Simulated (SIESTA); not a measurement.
## PtRh under changes of volume

One of the cells (14.557 Å³/atom); the others are scaled copies at fixed shape and fractional positions:

```
CELL_PARAMETERS angstrom
1.37026 0.79112 4.47624
-1.37026 0.79112 4.47624
0.00000 -1.58224 4.47624
ATOMIC_POSITIONS crystal
Pt 0.00000 0.00000 0.00000
Rh 0.50000 0.50000 0.50000
```

The cell comes from a database or a generator and needn't be the stable form of this composition.

```yaml
Program: SIESTA 5.4.2
Functional: PBEsol
Potentials_or_basis: PseudoDojo 0.4 standard (PBEsol files)
Basis: DZP (energy shift 0.003 Ry; two zetas on semicore shells)
Grid_cutoff: 800 Ry
Energy_shift: 0.003 Ry
k_mesh: 11 × 11 × 11
Occupations: fermi-dirac, width 0.05 eV
Spin: no spin polarisation
```

| volume (Å³/atom) | energy over the lowest point (meV/atom) | pressure (GPa) |
| --- | --- | --- |
| 13.684 | 42.37 | 18.9 |
| 13.975 | 15.60 | 11.1 |
| 14.266 | ? | ? |
| 14.557 | 0.00 | -1.8 |
| 14.848 | 8.53 | -7.2 |
| 15.140 | 26.23 | -11.9 |
| 15.431 | 51.94 | -16.0 |

Q: What does the run at 14.266 Å³/atom give?

A: Energy over the lowest point 1.97 meV/atom; pressure 4.3 GPa.

Worked out: A Birch-Murnaghan fit of order 3 (a polynomial in V^(-2/3)) to the other rows has its minimum at 14.46 Å³/atom with B0 = V·E''(V) = 295 GPa and B' = 5.1 at fixed shape and positions, which overstates the stiffness. It gives 1.96 meV/atom at 14.266 Å³/atom, against the run's 1.97, and -dE/dV = 4.1 GPa, against 4.3.

Energies are extrapolated to zero smearing.

Caveats: short orbitals over semicore shells can move pressures by several GPa; the basis of atomic orbitals isn't converged, which shifts pressures, moduli and gaps.

Run times: 7 timed runs behind this (PBEsol single point; inputs of 2 atoms) needed 2.5 to 3.2 min of wall time each (median 2.9 min), on one thread of Intel Xeon 6975P-C (Granite Rapids). Launch command of the longest: `siesta PtRh.fdf > PtRh.out 2>&1`. The hosts were shared, so the times are rough.
